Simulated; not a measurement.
# Si: Zn on a Si site

These are results of DFT r2SCAN, scalar-relativistic, plane waves, PAW, not measurements. Settings: 500 eV cutoff, 2×2×2 k-mesh, shifted by half a step, Gaussian smearing of 0.01 eV, collinear spin in charge -1 alone.

Host crystal, relaxed:

```
CELL_PARAMETERS angstrom
0.00000 2.72185 2.72185
2.72185 0.00000 2.72185
2.72185 2.72185 0.00000
ATOMIC_POSITIONS crystal
Si 0.75000 0.75000 0.75000
Si 0.50000 0.50000 0.50000
```

Supercell of 32 atoms, rows in host cell vectors: 1 -3 1; -3 1 1; 1 1 -3. Atoms relax at the host's cell from a start displaced at random by 0.06 Å near the defect, so other minima may exist. The cell is small, so energies carry finite-size errors of tenths of an eV. The host's Kohn–Sham gap is 0.77 eV. Atoms are taken from and returned to the elements' standard states. Charged cells are corrected for image charges with the computed static dielectric tensor (mean 11.7) and aligned with the host's potential at far atoms (alignment terms reach 0.17 eV; the program doubts the alignment in some charges, where it is up to 0.17 eV). No band-filling term is added, and the Fermi level counts from the host's valence band top.

With moments and this functional the run may sit in a state above the lowest one.

Defect: Zn on a Si site at (0.750, 0.750, 0.750) of the host cell.

**Question.** What is the formation energy of the neutral defect?

**Answer.** 2.24 eV.

**Question.** Does the neutral defect carry a moment, and how do its surroundings relax?

**Answer.** The neutral run had no spin polarisation, so a moment wasn't tested. The nearest neighbours before are 4 Si at 2.36 Å; after relaxation the atoms near the site are 4 Si at 2.40 Å; the largest move is 0.06 Å.

**Question.** Charges 0, -1, -2 were computed. Which is stable where in the gap?

**Answer.** Among the charges computed the stable one is -1 at the valence band top, changing to -2 at 0.46 eV. In charge 0 the extra carrier would gain by moving to a band edge of the host, so it isn't bound in the gap. In charge 0, -1 the cell has partly filled bands: a level of the defect may be part filled, the carrier may sit in the host's bands, or levels may cross between the k points, so transitions that involve it are doubtful. Without the alignment that the program doubts, the level (0/-1) would lie at 0.03 eV, inside the gap, so these runs don't decide whether the defect changes charge there. Levels between neighbouring charges: (0/-1) -0.01 eV, (-1/-2) 0.46 eV.

Cost: 4 runs of about 46 core-minutes in all, on Arm Neoverse V1 (shared hosts).